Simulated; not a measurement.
# Two states of CrF2

```
Cr F
1.0
     4.72971    0.00000    0.00000
     0.00000    4.71572    0.00000
    -0.39659    0.00000    3.48078
Cr F
2 4
Cartesian
  0.0000 0.0000 0.0000
  2.1666 2.3579 1.7404
  1.3873 1.4006 0.1532
  0.7793 3.7584 1.5872
  2.9458 3.3151 3.3276
  3.5538 0.9573 1.8935
```

Single point with PBE, with U_eff = 3.25 eV on Cr d (atomic projectors). Cutoff 420 eV, PAW datasets, 4×4×5 Γ-centred k mesh, cold filling (width 0.0289 eV).

State A: Cr1 up, Cr2 down (collinear spin). State B: Cr1 down, Cr2 down (collinear spin).

Question: Compare the two self-consistent states.

Answer: State B is lower by 2.5 meV an atom at zero smearing.

```csv
state,free energy (meV/atom),largest moment in a small sphere (μB),net moment (μB/cell),gap on mesh (eV),pressure (GPa),largest force (eV/Å)
A,2.5,3.08,0.00,2.40,7.1,0.16
B,0.0,3.10,8.00,1.77,7.3,0.18
```

Origin: a database entry at a rescaled volume. Caveats: an odd or shifted mesh can miss the band edges, so this level's true gap may be smaller.

Of two timed runs behind this (inputs of 6 atoms), the shorter needed 61 s of wall time and the longer 76 s, on one thread (processor not recorded). The program was a development build.
